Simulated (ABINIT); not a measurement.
TiZn3:

```
Zn Ti
1.0
     3.88083    0.00000    0.00000
     0.00000    3.88083    0.00000
     0.00000    0.00000    3.88083
Zn Ti
3 1
Direct
  0.50000 0.00000 0.50000
  0.50000 0.50000 0.00000
  0.00000 0.50000 0.50000
  0.00000 0.00000 0.00000
```

The cell comes from a database or a generator and needn't be the stable form of this composition.

```yaml
Program: ABINIT 10.8.3 (patched build)
Task: single point
Functional: PBE
Potentials_or_basis: JTH PAW PBE v2.0
Cutoff: 599 eV
k_mesh: 7 × 7 × 7
Occupations: fermi-dirac, width 0.05 eV
Spin: no spin polarisation
```

On this cell: pressure 3.1 GPa; largest force zero by symmetry; band gap on the k mesh none (metal or under the smearing width).

The same run follows on a disturbed copy (atoms moved at random, drawn with an rms of 0.05 Å):

```
Zn Ti
1.0
     3.88083    0.00000    0.00000
     0.00000    3.88083    0.00000
     0.00000    0.00000    3.88083
Zn Ti
3 1
Direct
  0.51356 0.00707 0.49171
  0.50146 0.50608 0.99903
  0.99393 0.49781 0.50381
  0.00005 0.99231 0.00831
```

Q: What does the disturbed cell give?

A: The energy (extrapolated to zero smearing) moves by +7.5 meV/atom; pressure 3.4 GPa; largest force 0.545 eV/Å; band gap on the k mesh none (metal or under the smearing width).

Forces on the atoms (eV/Å):
```
Zn  -0.323 -0.111  0.297
Zn  -0.092 -0.201  0.011
Zn   0.195 -0.033  0.053
Ti   0.220  0.345 -0.361
```

Stress tensor (GPa, compression positive):
```
 3.52  0.09 -0.23
 0.09  3.39  0.01
-0.23  0.01  3.32
```

Of two timed runs behind this (PBE single point; inputs of 4 atoms), the shorter took 95 s of wall time and the longer 17 min, on one thread of Arm Neoverse V1. Launch command: `abinit run.abi > log 2>&1`. The hosts were shared with other jobs.
